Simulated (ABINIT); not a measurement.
Runs of ABINIT 10.8.3 (patched build) on TiBr2. Symmetry: P-3m1, No. 164, trigonal system. The conventional cell has a = 3.629 Å, b = 3.629 Å, c = 6.492 Å, α = 90.00°, β = 90.00°, γ = 120.00°. Br (site symmetry 3m) is surrounded by 3 Ti at 2.65 Å. Ti (site symmetry -3m) is surrounded by 6 Br at 2.65 Å. 

| task | level | potentials or basis | cell | k mesh | cutoff (eV) | bands in the sums | broadening (eV) | scissor shift (eV) | tensor components | fine-grid cutoff | gap on the mesh (eV) | pressure (GPa) | largest force (eV/Å) |
| --- | --- | --- | --- | --- | --- | --- | --- | --- | --- | --- | --- | --- | --- |
| optical spectrum | PBEsol | PseudoDojo NC SR PBEsol v0.4.1 standard | as given | 8 × 8 × 4, shifted | 1034 | 19 | 0.1 | 0 | [11, 33] | - | - | -4.1 | 0.34 |
| single point | PBEsol | PseudoDojo NC SR PBEsol v0.4.1 standard | as given | 6 × 6 × 3 | 1034 | - | - | - | - | - | none | -4.2 | 0.34 |
| single point | LDA | PseudoDojo NC SR LDA v0.4 stringent | as given | 6 × 6 × 3 | 1034 | - | - | - | - | - | none | (b) | (a) |
| positron lifetime | LDA | JTH PAW LDA v2.0 | as given | 6 × 6 × 3 | 354 | - | - | - | - | 707.496 eV | none | -6.2 | 0.48 |
| relaxation of cell and atoms | LDA | PseudoDojo NC SR LDA v0.4.1 standard | relaxed | 6 × 6 × 3 | 1143 | - | - | - | - | - | none | 0.0 | - |

Alike in all rows: no spin polarisation; smearing fermi-dirac 0.05 eV.

Question: Fill in the values left out.

Answer: (a) 0.50; (b) -6.3.

Caveats: the cell's inner coordinates are idealised or old, which leaves forces on the atoms (some runs); semilocal functionals often make such compounds metallic where correlation or magnetic order opens a gap, which also shifts bond lengths (some runs); this functional lacks dispersion, which binds the layers, so the pressure and a relaxed spacing across them are unreliable (some runs); the intraband (Drude) term is left out (some runs); spectra need much finer meshes, so this one isn't converged (some runs); the PAW basis is incomplete for the positron (some runs).

A k mesh can miss the band edges, and the runs leave out spin-orbit coupling on Br.

A gap of «none» marks a metal or a gap under the smearing width.

Not every run made on this cell is shown here.

Time and hardware: 5 timed runs behind this (inputs of 3 atoms) took 8.9 s to 20 min of wall time each (median 2 min), on one thread of various AMD EPYC and Arm Neoverse processors. Among them: PBEsol single point, 62 s; LDA single point, 2 min; LDA cell relaxation, 20 min. Launch command of the longest: `abinit run.abi > log 2>&1`. The times give a sense of scale, and aren't a controlled comparison. The hosts were shared with other jobs.
